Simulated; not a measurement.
How much do the gradients of KCSN depend on the method?

Cell: a computed structure from the Materials Project (it need not be an observed phase).

```cif
data_KCSN
_symmetry_space_group_name_H-M 'Pbcm'
_symmetry_Int_Tables_number 57
_cell_length_a 6.8499
_cell_length_b 6.7033
_cell_length_c 7.7665
_cell_angle_alpha 90.000
_cell_angle_beta 90.000
_cell_angle_gamma 90.000
loop_
_atom_site_label
_atom_site_type_symbol
_atom_site_symmetry_multiplicity
_atom_site_Wyckoff_symbol
_atom_site_fract_x
_atom_site_fract_y
_atom_site_fract_z
K K 4 c 0.8012 0.7500 0.5000
C C 4 d 0.2317 0.7128 0.7500
S S 4 d 0.3952 0.8897 0.7500
N N 4 d 0.8883 0.0838 0.7500
```

One atom of each set is listed.

First run. Computed with an electronic-structure code: DFT, PBE, plane waves and PAW, scalar-relativistic, 420 eV cutoff, Γ-centred 4×4×4 k-points, Fermi–Dirac smearing 0.02 eV.

| site | V_zz (10²¹ V/m²) | η |
| --- | --- | --- |
| K | -0.41 | 0.21 |
| C | -3.20 | 0.00 |
| S | 21.3 | 0.03 |
| N | -4.19 | 0.05 |

Second run. The same atoms and settings, except that the functional is r2SCAN and the cutoff is 500 eV.

(1) Given the first result, estimate the second.

## Answers

(1) 

```json
{"site": "K", "V_zz": "-0.45", "η": "0.17", "change of V_zz": "-0.04"}
{"site": "C", "V_zz": "-3.56", "η": "0.01", "change of V_zz": "-0.36"}
{"site": "S", "V_zz": "21.7", "η": "0.01", "change of V_zz": "+0.32"}
{"site": "N", "V_zz": "-4.20", "η": "0.03", "change of V_zz": "-0.01"}
```

The largest change of V_zz is on C, from -3.20 to -3.56. In per cent, |V_zz| changes by +11 on C, +1 on S, 0 on N (all sites that start above 0.5).

For the first run: The largest force is 0.5 eV/Å, so the atoms aren't at the calculated equilibrium and relaxing them would move these values.
For the second run: The largest force is 1.1 eV/Å, so the atoms aren't at the calculated equilibrium and relaxing them would move these values.

Cost: of two timed runs behind this (inputs of 16 atoms), the shorter took 48 s of wall time and the longer 98 s, on one thread of Intel Xeon Platinum 8259CL (Skylake/Cascade Lake). Launch command: `dft run input.yaml --threads 1 --pin off --max-ram 2560MiB --backend cpu --events-out ev --progress --plain --runs-dir out`. The hosts were shared, so the times are rough. The program was a development build.
